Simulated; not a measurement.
Runs of the program on BiO. Symmetry: R3m, No. 160, trigonal system. The conventional cell has a = 4.000 Å, b = 4.000 Å, c = 9.367 Å, α = 90.00°, β = 90.00°, γ = 120.00°. Bi (site symmetry 3m) has 4 O at 2.41 to 2.44 Å as nearest neighbours. O (site symmetry 3m) is surrounded by 4 Bi at 2.41 to 2.44 Å. The cell comes from a database or a generator and needn't be the stable form of this composition.

```tsv
level	cell	target pressure (GPa)	gap on the mesh (eV)	pressure (GPa)	relaxed volume (Å³/atom)
PBE	relaxed to 20 GPa	20	none	20.0	-
PBE	relaxed to 2 GPa	2	none	2.0	-
LDA	relaxed	-	none	0.0	20.33
BLYP	relaxed	-	none	0.0	(b)
revPBE	relaxed	-	none	0.0	22.21
PBEsol	relaxed	-	none	0.0	(a)
PBE	relaxed to 10 GPa	10	none	10.0	-
PBE	relaxed	0	none	0.0	21.76
```

Alike in all rows: task relaxation of cell and atoms; potentials or basis built-in PAW; no spin polarisation; k mesh 8 × 8 × 8; cutoff (eV) 420; smearing fermi-dirac 0.05 eV.

Fill in the values left out.

(a) 20.87; (b) 22.84.

Caveats: the plane-wave basis is chosen anew once the cell has moved, so the energies of steps on either side of that aren't comparable; spin-orbit coupling is left out, which moves the levels of the heavy elements; an odd number of electrons without spin polarisation forces a metal; a magnetic or distorted state may lie lower; the PAW data sets come from PBE, with cores solved anew for the run's functional, which leaves a small shift of forces and pressure (some runs); the volume moved by over 15 % (some runs).

A k mesh can miss the band edges, and the runs leave out spin-orbit coupling on Bi.

A gap of «none» marks a metal or a gap under the smearing width.

Wall time of the runs with 2 atoms in the input: PBEsol cell relaxation, 16 s; LDA cell relaxation, 16 s; BLYP cell relaxation, 19 s; revPBE cell relaxation, 21 s; PBE cell relaxation (4 runs), 12 to 41 s each. They ran on 2 threads of Arm Neoverse V2. Launch command: `dft run input.yaml --threads 2 --pin off --max-ram 5632MiB --backend cpu --events-out ev --progress --plain --runs-dir out`. This isn't a like-for-like benchmark. The hosts were shared, so the times are rough. The program was a development build.
